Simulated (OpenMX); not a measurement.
AlSn:

```
Sn Al
1.0
     4.19811    0.00000    0.00000
    -2.09905    3.63567    0.00000
     0.00000    0.00000    3.30685
Sn Al
1 1
Direct
  0.33333 0.66667 0.50000
  0.00000 0.00000 0.00000
```

The cell comes from a database or a generator and needn't be the stable form of this composition.

```yaml
Program: OpenMX 3.8.5
Task: single point
Functional: PBE
Potentials_or_basis: OpenMX 2013 PBE set, Sn7.0-s3p2d2, Al7.0-s2p2d1, grid cutoff 500 Ry
k_mesh: 7 × 7 × 9
Occupations: fermi-dirac, width 0.05 eV
Spin: no spin polarisation
```

On this cell: pressure 0.4 GPa; largest force 0.005 eV/Å; band gap on the k mesh none (metal or under the smearing width).

The same run follows on a disturbed copy (atoms moved at random, drawn with an rms of 0.05 Å):

```
Sn Al
1.0
     4.19811    0.00000    0.00000
    -2.09905    3.63567    0.00000
     0.00000    0.00000    3.30685
Sn Al
1 1
Direct
  0.33146 0.66059 0.49587
  0.00564 0.00428 0.99455
```

Question: What changes?

Answer: The energy (extrapolated to zero smearing) moves by +1.1 meV/atom; pressure 0.4 GPa; largest force 0.131 eV/Å; band gap on the k mesh none (metal or under the smearing width).

Forces on the atoms (eV/Å):
```
Sn   0.032  0.126 -0.010
Al  -0.028 -0.125  0.006
```

Caveats: the basis of atomic orbitals isn't converged, which shifts pressures, moduli and gaps.

Of two timed runs behind this (PBE single point; inputs of 2 atoms), the shorter took 56 s of wall time and the longer 95 s, on one thread of Arm Neoverse N1 or Arm Neoverse V1. Launch command: `openmx AlSn.dat -nt 1 > AlSn.std`. The hosts were shared with other jobs, which can slow a run.
